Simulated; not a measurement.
# GeP: a listed cell, distorted in several ways

Aim: see how energy, forces, stress and gap of GeP answer to moves of single atoms, random distortions, further strains and shifts, swapped elements, other functionals. Nothing is relaxed unless a step says so.

Method: DFT PBE, scalar-relativistic, plane waves, PAW.

1 further run of the same task is left out (set aside as unsound or not needed).

**1. The starting structure**

Symmetry: I4mm, No. 107, tetragonal system. The conventional cell has a = 3.544 Å, b = 3.544 Å, c = 5.581 Å, α = 90.00°, β = 90.00°, γ = 90.00°. Ge (site symmetry 4mm) is surrounded by 5 P at 2.38 to 2.54 Å. P (site symmetry 4mm) is surrounded by 5 Ge at 2.38 to 2.54 Å.

Coordinates:

```
CELL_PARAMETERS angstrom
-1.77200 1.77200 2.79050
1.77200 -1.77200 2.79050
1.77200 1.77200 -2.79050
ATOMIC_POSITIONS crystal
Ge 0.00000 0.00000 0.00000
P 0.42700 0.42700 0.00000
```

The structure comes from the Crystallography Open Database.

**2. Random moves and strain, cell strained**

The change: strain xx, yy, zz, yz, xz, xy = +0.0, +1.8, -1.5, +0.8, +2.0, -0.1 %; atoms moved by 0.25 Å root mean square, at most 0.25 Å.

File input.yaml:

```yaml
crystal:
  lattice:
    - [-1.71833412, 1.82755347, 2.728233785]
    - [1.82995412, -1.78346357, 2.771116185]
    - [1.71383324, 1.77896269, -2.700236185]
  atoms:
    - { symbol: Ge, position: [-0.0782574251, -0.0455683732, -0.0818369074] }
    - { symbol: P, position: [0.5052574251, 0.4725683732, 0.0818369074] }
basis:
  ecutwfc: 420
kpoints:
  mp_grid: { grid: [12, 12, 14] }
hamiltonian:
  xc: pbe
scf:
  occupations: { method: gaussian, width: 0.1 }
output:
  forces: true
  stress: true
  eigenvalues: true
```

Launch:

```bash
dft run input.yaml --threads 1 --pin off --max-ram 1331MiB --backend cpu --events-out ev --progress --plain --runs-dir out
```

The log of the run (excerpt; [...] marks lines left out):

```text
Warning: RAYON_NUM_THREADS=1 ignored (pool sized by the plan → 1); use --threads N
[...]
Pseudopotentials: kind: paw
Pseudopotential: Ge, paw, valence charge 14, recommended cutoff 420 eV (normal), Ge.paw
Pseudopotential: P, paw, valence charge 5, recommended cutoff 420 eV (normal), P.paw
Functional definition: PBE
[...]
Crystal: 2 atoms, lattice volume = 35.126 Å³
Basis set: ecut = 420 eV, 689 PW (Γ), exchange–correlation on 50×54×50 points (8 copies of the dense FFT grid, shifted against one another)
Bands: 14, of which v1, the nominal top of the filled ones, is band 10 counted from 1 (9 counted from 0)
Symmetry: 1 space group operations
Space group: P1 (ITA 1), of the structure as read, at distance tolerance 3.3e-5 Å
k-points: 1012 of 2016 (time reversal used)
[...]
SCF iter   1: F=—  HF=-5049.966074 eV  |F-HF|=—  |Δ(HF+E_count)|=         —  Δρ=2.04e-3  dr2=1.30e-3  ethr=1.77e-3  ⟨swp⟩=6.0  Hψ=87892  notcnv=0
[...]
SCF iter   6: F=-5049.964999 eV  HF=-5049.964999 eV  |F-HF|=3.80e-8  |Δ(HF+E_count)|=   4.18e-7  Δρ=1.49e-5  dr2=7.19e-8  ethr=5.26e-10  ⟨swp⟩=6.1  Hψ=77248  notcnv=0
[...]
SCF converged after 6 iterations
Free energy (F): -5049.964999 eV
[...]
E sigma→0 (E₀):  -5049.962914 eV
Entropy (-TS):   -0.004171 eV (-2.086 meV/atom)
Fermi energy:    10.015386 eV
[...]
--- Forces (eV/Å), atoms counted from 1 ---
  atom   1  Ge     2.03770280     2.48477055     0.44428971
  atom   2  P     -2.03771288    -2.48477945    -0.44428887
[...]
--- Stress (GPa, compression-positive) ---
       18.145360      16.283959      -0.446250
       16.283960      18.044918      -0.716551
       -0.446251      -0.716552      -5.436653
  P = ⅓ Tr σ = 10.2512 GPa (102.512 kbar)
--- Band table (eV; the first three rows and the last of 1012) ---
  k-point 0: bands = ["-14.7589", "-14.7354", "-14.7308", "-14.7096", "-14.7083", "-4.5034", "7.8504", "8.7728", "9.0029", "10.1096", "13.0283", "13.7325", "16.1825", "17.2003"]
[...]
```

It took 23 s on 1 thread of an x86-64 CPU, shared host; peak memory 0.84 GiB.

Sizes of the forces (eV/Å): Ge1 3.24, P2 3.24.

**3. A distortion that keeps the symmetry**

What differs from the listed cell: strain xx, yy, zz, yz, xz, xy = -1.6, -1.6, -7.6, +0.0, +0.0, +0.0 %; atoms moved by 0.06 Å root mean square, at most 0.06 Å.

File input.yaml:

```yaml
crystal:
  lattice:
    - [-1.74292148, 1.74292148, 2.577277895]
    - [1.74292148, -1.74292148, 2.577277895]
    - [1.74292148, 1.74292148, -2.577277895]
  atoms:
    - { symbol: Ge, position: [-0.0107507615, -0.0107507615, 0.0] }
    - { symbol: P, position: [0.4377507615, 0.4377507615, 0.0] }
basis:
  ecutwfc: 420
kpoints:
  mp_grid: { grid: [16, 16, 16] }
hamiltonian:
  xc: pbe
scf:
  occupations: { method: gaussian, width: 0.1 }
output:
  forces: true
  stress: true
  eigenvalues: true
  populations: true
```

Launch:

```bash
dft run input.yaml --threads 1 --pin off --max-ram 1331MiB --backend cpu --events-out ev --progress --plain --runs-dir out
```

The log of the run (excerpt; [...] marks lines left out):

```text
Warning: RAYON_NUM_THREADS=1 ignored (pool sized by the plan → 1); use --threads N
[...]
Pseudopotentials: kind: paw
Pseudopotential: Ge, paw, valence charge 14, recommended cutoff 420 eV (normal), Ge.paw
Pseudopotential: P, paw, valence charge 5, recommended cutoff 420 eV (normal), P.paw
Functional definition: PBE
[...]
Crystal: 2 atoms, lattice volume = 31.317 Å³
Basis set: ecut = 420 eV, 609 PW (Γ), exchange–correlation on 48×48×48 points (8 copies of the dense FFT grid, shifted against one another)
Bands: 14, of which v1, the nominal top of the filled ones, is band 10 counted from 1 (9 counted from 0)
Symmetry: 8 space group operations
Space group: I4mm (ITA 107), of the structure as read, at distance tolerance 3.2e-5 Å
k-points: 349 of 4096 (time reversal used)
[...]
SCF converged after 6 iterations
Free energy (F): -5050.334285 eV
[...]
E sigma→0 (E₀):  -5050.332456 eV
Entropy (-TS):   -0.003658 eV (-1.829 meV/atom)
Fermi energy:    11.811386 eV
[...]
--- Forces (eV/Å), atoms counted from 1 ---
  atom   1  Ge    -0.00000000    -0.00000000    -0.33432717
  atom   2  P      0.00000000     0.00000000     0.33432958
[...]
--- Stress (GPa, compression-positive) ---
       12.233270       0.000000      -0.000000
        0.000000      12.233270       0.000000
       -0.000000       0.000000      20.929509
  P = ⅓ Tr σ = 15.1320 GPa (151.320 kbar)
--- Band table (eV; the first three rows and the last of 349) ---
  k-point 0: bands = ["-12.9097", "-12.9071", "-12.8973", "-12.8870", "-12.8870", "-3.5132", "10.6518", "10.6518", "10.8646", "11.7840", "16.9493", "16.9493", "17.4605", "17.6457"]
[...]
--- Löwdin populations: 2 sites ---
  site symbol       q [e]
     0     Ge     13.9027
     1      P      5.0064
  spilling = 0.004782 (of n_electrons = 19.000000)
```

Run time: 8.3 s. Hardware: 1 thread of an x86-64 CPU, shared host; peak memory 0.47 GiB.

By site:

| atom | Löwdin electrons |
| --- | --- |
| Ge1 | 13.90 |
| P2 | 5.01 |

**4. One atom moved**

The change: atom 1 (Ge) moved by 0.38 Å.

File input.yaml:

```yaml
crystal:
  lattice:
    - [-1.772, 1.772, 2.7905]
    - [1.772, -1.772, 2.7905]
    - [1.772, 1.772, -2.7905]
  atoms:
    - { symbol: Ge, position: [0.0, 0.1058126411, 0.1058126411] }
    - { symbol: P, position: [0.427, 0.427, 0.0] }
basis:
  ecutwfc: 420
kpoints:
  mp_grid: { grid: [14, 14, 14] }
hamiltonian:
  xc: pbe
scf:
  occupations: { method: gaussian, width: 0.1 }
output:
  forces: true
  stress: true
  eigenvalues: true
```

Launch:

```bash
dft run input.yaml --threads 1 --pin off --max-ram 1331MiB --backend cpu --events-out ev --progress --plain --runs-dir out
```

The log of the run (excerpt; [...] marks lines left out):

```text
Warning: RAYON_NUM_THREADS=1 ignored (pool sized by the plan → 1); use --threads N
[...]
Pseudopotentials: kind: paw
Pseudopotential: Ge, paw, valence charge 14, recommended cutoff 420 eV (normal), Ge.paw
Pseudopotential: P, paw, valence charge 5, recommended cutoff 420 eV (normal), P.paw
Functional definition: PBE
[...]
Crystal: 2 atoms, lattice volume = 35.049 Å³
Basis set: ecut = 420 eV, 673 PW (Γ), exchange–correlation on 54×54×54 points (8 copies of the dense FFT grid, shifted against one another)
Bands: 14, of which v1, the nominal top of the filled ones, is band 10 counted from 1 (9 counted from 0)
Symmetry: 2 space group operations
Space group: Cm (ITA 8), of the structure as read, at distance tolerance 3.3e-5 Å
k-points: 744 of 2744 (time reversal used)
[...]
SCF iter   1: F=—  HF=-5050.271038 eV  |F-HF|=—  |Δ(HF+E_count)|=         —  Δρ=2.20e-3  dr2=1.69e-3  ethr=1.77e-3  ⟨swp⟩=6.0  Hψ=64165  notcnv=0
[...]
SCF iter   6: F=-5050.269973 eV  HF=-5050.269973 eV  |F-HF|=2.38e-8  |Δ(HF+E_count)|=   2.31e-7  Δρ=1.42e-5  dr2=7.33e-8  ethr=5.26e-10  ⟨swp⟩=6.0  Hψ=57285  notcnv=0
[...]
SCF converged after 6 iterations
Free energy (F): -5050.269973 eV
[...]
E sigma→0 (E₀):  -5050.268664 eV
Entropy (-TS):   -0.002619 eV (-1.309 meV/atom)
Fermi energy:    10.265478 eV
[...]
--- Forces (eV/Å), atoms counted from 1 ---
  atom   1  Ge    -1.80909806     0.00000000     0.16268292
  atom   2  P      1.80910784     0.00000000    -0.16269073
[...]
--- Stress (GPa, compression-positive) ---
       11.917467       0.000000       1.436730
        0.000000      11.029631       0.000000
        1.436732       0.000000       2.503077
  P = ⅓ Tr σ = 8.4834 GPa (84.834 kbar)
--- Band table (eV; the first three rows and the last of 744) ---
  k-point 0: bands = ["-14.6319", "-14.6285", "-14.6259", "-14.6045", "-14.5978", "-4.4768", "8.3199", "8.5713", "9.0469", "10.0015", "13.0891", "14.2077", "14.9284", "16.6013"]
[...]
```

Run time: 16 s. Hardware: 1 thread of an x86-64 CPU, shared host; peak memory 0.7 GiB.

Sizes of the forces (eV/Å): Ge1 1.82, P2 1.82.

**5. Another functional, on a distorted cell: r2SCAN**

What differs from the listed cell: strain xx, yy, zz, yz, xz, xy = +4.9, +4.9, +4.9, +0.0, +0.0, +0.0 %.

File input.yaml:

```yaml
crystal:
  lattice:
    - [-1.85930644, 1.85930644, 2.927987935]
    - [1.85930644, -1.85930644, 2.927987935]
    - [1.85930644, 1.85930644, -2.927987935]
  atoms:
    - { symbol: Ge, position: [0.0, 0.0, 0.0] }
    - { symbol: P, position: [0.427, 0.427, 0.0] }
basis:
  ecutwfc: 500
kpoints:
  mp_grid: { grid: [16, 16, 16] }
hamiltonian:
  xc: r2scan
scf:
  occupations: { method: gaussian, width: 0.1 }
output:
  forces: true
  stress: true
  eigenvalues: true
```

Launch:

```bash
dft run input.yaml --threads 1 --pin off --max-ram 1331MiB --backend cpu --events-out ev --progress --plain --runs-dir out
```

The log of the run (excerpt; [...] marks lines left out):

```text
Warning: RAYON_NUM_THREADS=1 ignored (pool sized by the plan → 1); use --threads N
[...]
Pseudopotentials: kind: paw
Pseudopotential: Ge, paw, valence charge 14, recommended cutoff 500 eV (meta_gga), Ge.paw
Pseudopotential: P, paw, valence charge 5, recommended cutoff 500 eV (meta_gga), P.paw
Functional definition: r2SCAN
[...]
Crystal: 2 atoms, lattice volume = 40.488 Å³
Basis set: ecut = 500 eV, 1039 PW (Γ), exchange–correlation on 120×120×120 points (64 copies of the dense FFT grid, shifted against one another)
Bands: 14, of which v1, the nominal top of the filled ones, is band 10 counted from 1 (9 counted from 0)
Symmetry: 8 space group operations
Space group: I4mm (ITA 107), of the structure as read, at distance tolerance 3.4e-5 Å
k-points: 349 of 4096 (time reversal used)
[...]
SCF iter   1: F=—  HF=-5061.728367 eV  |F-HF|=—  |Δ(HF+E_count)|=         —  Δρ=6.26e-3  dr2=1.08e-2  dr2_τ=2.73e-3  ethr=1.77e-3  ⟨swp⟩=5.9  Hψ=29068  notcnv=0
[...]
SCF iter   6: F=-5061.739098 eV  HF=-5061.739098 eV  |F-HF|=1.73e-9  |Δ(HF+E_count)|=   2.02e-7  Δρ=1.13e-5  dr2=5.95e-8  dr2_τ=1.75e-8  ethr=5.26e-10  ⟨swp⟩=6.4  Hψ=27186  notcnv=0
[...]
SCF converged after 6 iterations
Free energy (F): -5061.739098 eV
[...]
E sigma→0 (E₀):  -5061.737787 eV
Entropy (-TS):   -0.002622 eV (-1.311 meV/atom)
Fermi energy:    7.958189 eV
[...]
--- Forces (eV/Å), atoms counted from 1 ---
  atom   1  Ge     0.00000000    -0.00000000     0.51927859
  atom   2  P     -0.00000000     0.00000000    -0.51920186
[...]
--- Stress (GPa, compression-positive) ---
      -10.232078      -0.000000      -0.000000
       -0.000000     -10.232078      -0.000000
       -0.000000      -0.000000      -7.020374
  P = ⅓ Tr σ = -9.1615 GPa (-91.615 kbar)
--- Band table (eV; the first three rows and the last of 349) ---
  k-point 0: bands = ["-17.3347", "-17.3288", "-17.3279", "-17.3140", "-17.3140", "-5.8420", "5.7812", "6.7758", "6.7758", "7.1811", "11.9120", "12.8723", "12.8723", "14.1540"]
[...]
```

Wall time 18 s (1 thread of an x86-64 CPU, shared host); peak memory 0.7 GiB.

(Continued in part 2 of 2.)
